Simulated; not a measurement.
Relaxing Ti₂Se

The calculation used DFT PBE, scalar-relativistic, plane waves, PAW.

The start is a database structure of Ti₂Se, space group Pnnm (No. 58).

The final relaxation ran on this input, with the default PAW datasets:

```yaml
crystal:
  lattice:
    - [11.73952271, 0.0, 0.0]
    - [0.0, 14.50288962, 0.0]
    - [0.0, 0.0, 3.44041957]
  atoms:
    - { symbol: Ti, position: [0.35541498, 0.52073226, 0.5] }
    - { symbol: Ti, position: [0.88588642, 0.42590592, 0.0] }
    - { symbol: Ti, position: [0.91336707, 0.57646616, 0.5] }
    - { symbol: Ti, position: [0.97119531, 0.10860072, 0.5] }
    - { symbol: Ti, position: [0.61411358, 0.92590592, 0.5] }
    - { symbol: Ti, position: [0.64458502, 0.47926774, 0.5] }
    - { symbol: Ti, position: [0.47119531, 0.39139928, 0.0] }
    - { symbol: Ti, position: [0.38588642, 0.07409408, 0.5] }
    - { symbol: Ti, position: [0.1866027, 0.79470317, 0.0] }
    - { symbol: Ti, position: [0.09256654, 0.26178576, 0.0] }
    - { symbol: Ti, position: [0.8133973, 0.20529683, 0.0] }
    - { symbol: Ti, position: [0.08663293, 0.42353384, 0.5] }
    - { symbol: Ti, position: [0.85541498, 0.97926774, 0.0] }
    - { symbol: Ti, position: [0.52880469, 0.60860072, 0.0] }
    - { symbol: Ti, position: [0.02880469, 0.89139928, 0.5] }
    - { symbol: Ti, position: [0.41336707, 0.92353384, 0.0] }
    - { symbol: Ti, position: [0.59256654, 0.23821424, 0.5] }
    - { symbol: Ti, position: [0.58663293, 0.07646616, 0.0] }
    - { symbol: Ti, position: [0.11411358, 0.57409408, 0.0] }
    - { symbol: Ti, position: [0.14458502, 0.02073226, 0.0] }
    - { symbol: Ti, position: [0.3133973, 0.29470317, 0.5] }
    - { symbol: Ti, position: [0.40743346, 0.76178576, 0.5] }
    - { symbol: Ti, position: [0.90743346, 0.73821424, 0.0] }
    - { symbol: Ti, position: [0.6866027, 0.70529683, 0.5] }
    - { symbol: Se, position: [0.31217565, 0.65018391, 0.0] }
    - { symbol: Se, position: [0.18782435, 0.15018391, 0.5] }
    - { symbol: Se, position: [0.56661906, 0.79422518, 0.0] }
    - { symbol: Se, position: [0.93338094, 0.29422518, 0.5] }
    - { symbol: Se, position: [0.74557508, 0.08623631, 0.5] }
    - { symbol: Se, position: [0.68782435, 0.34981609, 0.0] }
    - { symbol: Se, position: [0.43338094, 0.20577482, 0.0] }
    - { symbol: Se, position: [0.24557508, 0.41376369, 0.0] }
    - { symbol: Se, position: [0.06661906, 0.70577482, 0.5] }
    - { symbol: Se, position: [0.81217565, 0.84981609, 0.5] }
    - { symbol: Se, position: [0.75442492, 0.58623631, 0.0] }
    - { symbol: Se, position: [0.25442492, 0.91376369, 0.5] }
basis:
  ecutwfc: 420
kpoints:
  mp_grid: { grid: [4, 4, 12] }
hamiltonian:
  xc: pbe
scf:
  occupations: { method: gaussian, width: 0.1 }
output:
  forces: true
  stress: true
  eigenvalues: true
  write_density: true
  write_potential: true
  elf: true
  volumetric_format: npy
relax:
  adjacent_minimum: "off"
  f_tol: 0.01
  max_steps: 80
  cell: { stress_tol: 0.05 }
```

Launched as:

```bash
dft run input.yaml --threads 8 --pin off --max-ram 20480MiB --backend cpu --events-out ev --progress --plain --runs-dir out
```

Time: 23 min on 8 threads of Arm Neoverse V1, with other jobs on the host, peak memory 12 GiB.

End of the output:

```
SCF converged after 9 iterations
Free energy (F): -125651.023212 eV
Harris-Foulkes:  -125651.023212 eV  (|F-HF|=0.00e0)
Internal energy: -125650.891049 eV  (E = F + TS)
E sigma→0 (E₀):  -125650.957130 eV
Entropy (-TS):   -0.132162 eV (-3.671 meV/atom)
Fermi energy:    14.995258 eV
--- Per-component energies (eV) ---
  E_band       = -7022.807291
  E_kinetic    = 8023.523841
  E_local      = -43506.701355  (includes V_loc(G=0)·N_el)
  E_nonlocal   = -6927.371993
  E_hartree    = 20521.170176
  E_xc         = -3620.229219
  E_vxc        = -4148.660298  (∫ρ·V_xc dr)
  E_paw        = -48100.007393  (= ΣΔE_a)
  E_vpaw       = -1505.933332  (= ΣTr[D̂ρ^β])
  E_aug_tail   = -0.004515  (compensation charges beyond the density's cutoff)
  E_ewald      = -52041.270592
  E_smearing   = -0.132162  (= −TS)
  E_closure    =  0.000000  (closes the sum)
  Σ components = -125651.023212   (vs F -125651.023212, Δ=0.00e0)
--- Forces (eV/Å), atoms counted from 1 ---
  atom   1  Ti    -0.00160873    -0.00075577     0.00000000
  atom   2  Ti     0.00405431     0.00163809     0.00000000
  atom   3  Ti     0.00321330     0.00007872     0.00000000
  atom   4  Ti     0.00131036     0.00041945     0.00000000
  atom   5  Ti    -0.00405431     0.00163809     0.00000000
  atom   6  Ti     0.00160873     0.00075577     0.00000000
  atom   7  Ti     0.00131036    -0.00041945     0.00000000
  atom   8  Ti     0.00405431    -0.00163809     0.00000000
  atom   9  Ti     0.00402711    -0.00159479     0.00000000
  atom  10  Ti    -0.00105076    -0.00590902     0.00000000
  atom  11  Ti    -0.00402711     0.00159479     0.00000000
  atom  12  Ti    -0.00321330    -0.00007872     0.00000000
  atom  13  Ti    -0.00160873     0.00075577     0.00000000
  atom  14  Ti    -0.00131036     0.00041945     0.00000000
  atom  15  Ti    -0.00131036    -0.00041945     0.00000000
  atom  16  Ti     0.00321330    -0.00007872     0.00000000
  atom  17  Ti    -0.00105076     0.00590902     0.00000000
  atom  18  Ti    -0.00321330     0.00007872     0.00000000
  atom  19  Ti    -0.00405431    -0.00163809     0.00000000
  atom  20  Ti     0.00160873    -0.00075577     0.00000000
  atom  21  Ti    -0.00402711    -0.00159479     0.00000000
  atom  22  Ti     0.00105076    -0.00590902     0.00000000
  atom  23  Ti     0.00105076     0.00590902     0.00000000
  atom  24  Ti     0.00402711     0.00159479     0.00000000
  atom  25  Se     0.00333878     0.00416955     0.00000000
  atom  26  Se    -0.00333878     0.00416955     0.00000000
  atom  27  Se     0.00154526    -0.00157160     0.00000000
  atom  28  Se    -0.00154526    -0.00157160     0.00000000
  atom  29  Se     0.00732237    -0.00420454     0.00000000
  atom  30  Se    -0.00333878    -0.00416955     0.00000000
  atom  31  Se    -0.00154526     0.00157160     0.00000000
  atom  32  Se     0.00732237     0.00420454     0.00000000
  atom  33  Se     0.00154526     0.00157160     0.00000000
  atom  34  Se     0.00333878    -0.00416955     0.00000000
  atom  35  Se    -0.00732237    -0.00420454     0.00000000
  atom  36  Se    -0.00732237     0.00420454     0.00000000
  max |Σ_I F_I| component: 1.73e-18 eV/Å
--- Stress (GPa, compression-positive) ---
        0.005005       0.000000       0.000000
        0.000000      -0.001937       0.000000
        0.000000       0.000000       0.005306
  P = ⅓ Tr σ = 0.0028 GPa (0.028 kbar)
--- Relaxed structure (4 steps of the walk, 4 accepted, 1 SCFs on fresh bases) ---
  F+E_penalty+E_count = -125651.02321168 eV   max|allowed force component| = 7.322e-3 eV/Å   (the final SCF, on the basis selected at the relaxed cell)
  cell:  # Å, volume = 589.9839 Å³
    - [11.758725, 0.000000, 0.000000]
    - [0.000000, 14.559872, 0.000000]
    - [0.000000, 0.000000, 3.446056]
  atoms:
    - { symbol: Ti, position: [0.355279, 0.520420, 0.5] }
    - { symbol: Ti, position: [0.885948, 0.426086, 0.0] }
    - { symbol: Ti, position: [0.914101, 0.576502, 0.5] }
    - { symbol: Ti, position: [0.970917, 0.108569, 0.5] }
    - { symbol: Ti, position: [0.614052, 0.926086, 0.5] }
    - { symbol: Ti, position: [0.644721, 0.479580, 0.5] }
    - { symbol: Ti, position: [0.470917, 0.391431, 0.0] }
    - { symbol: Ti, position: [0.385948, 0.073914, 0.5] }
    - { symbol: Ti, position: [0.187501, 0.794723, 0.000000] }
    - { symbol: Ti, position: [0.091138, 0.260393, 0.000000] }
    - { symbol: Ti, position: [0.812499, 0.205277, 0.000000] }
    - { symbol: Ti, position: [0.085899, 0.423498, 0.5] }
    - { symbol: Ti, position: [0.855279, 0.979580, 0.0] }
    - { symbol: Ti, position: [0.529083, 0.608569, 0.000000] }
    - { symbol: Ti, position: [0.029083, 0.891431, 0.5] }
    - { symbol: Ti, position: [0.414101, 0.923498, 0.0] }
    - { symbol: Ti, position: [0.591138, 0.239607, 0.5] }
    - { symbol: Ti, position: [0.585899, 0.076502, 0.000000] }
    - { symbol: Ti, position: [0.114052, 0.573914, 0.000000] }
    - { symbol: Ti, position: [0.144721, 0.020420, 0.0] }
    - { symbol: Ti, position: [0.312499, 0.294723, 0.5] }
    - { symbol: Ti, position: [0.408862, 0.760393, 0.5] }
    - { symbol: Ti, position: [0.908862, 0.739607, 0.0] }
    - { symbol: Ti, position: [0.687501, 0.705277, 0.5] }
    - { symbol: Se, position: [0.312328, 0.650021, 0.0] }
    - { symbol: Se, position: [0.187672, 0.150021, 0.5] }
    - { symbol: Se, position: [0.567578, 0.794260, 0.0] }
    - { symbol: Se, position: [0.932422, 0.294260, 0.5] }
    - { symbol: Se, position: [0.745064, 0.086231, 0.5] }
    - { symbol: Se, position: [0.687672, 0.349979, 0.000000] }
    - { symbol: Se, position: [0.432422, 0.205740, 0.0] }
    - { symbol: Se, position: [0.245064, 0.413769, 0.000000] }
    - { symbol: Se, position: [0.067578, 0.705740, 0.5] }
    - { symbol: Se, position: [0.812328, 0.849979, 0.5] }
    - { symbol: Se, position: [0.754936, 0.586231, 0.000000] }
    - { symbol: Se, position: [0.254936, 0.913769, 0.5] }
```

Total energies depend on the potentials used, so only differences within one code and one set of settings carry meaning.

The result has space group Pnnm (No. 58). Ti on Wyckoff site g (4 atoms of the primitive cell) has 4 Se at 2.60–2.66 Å and 4 Ti at 2.89–2.97 Å; Ti on Wyckoff site g (4 atoms of the primitive cell) has 3 Se at 2.58–2.64 Å, 1 Se at 2.79 Å and 4 Ti at 2.81–2.92 Å; around Ti on Wyckoff site g (4 atoms of the primitive cell) lie 3 Se at 2.55–2.61 Å and 7 Ti at 2.81–3.01 Å (next Ti at 3.26 Å); Ti on Wyckoff site g (4 atoms of the primitive cell) is coordinated by 3 Se at 2.62–2.74 Å, 6 Ti at 2.89–2.97 Å, 3 Ti at 3.14–3.23 Å and 2 Ti at 3.45 Å.

Against the elements it lies at -0.83 eV/atom. Energies over the elements count from the elements' standard structures at the same level, with no empirical corrections.

For metals, differences of a few meV/atom aren't resolved.

Symmetry constrained the relaxation, so the result can be a saddle point.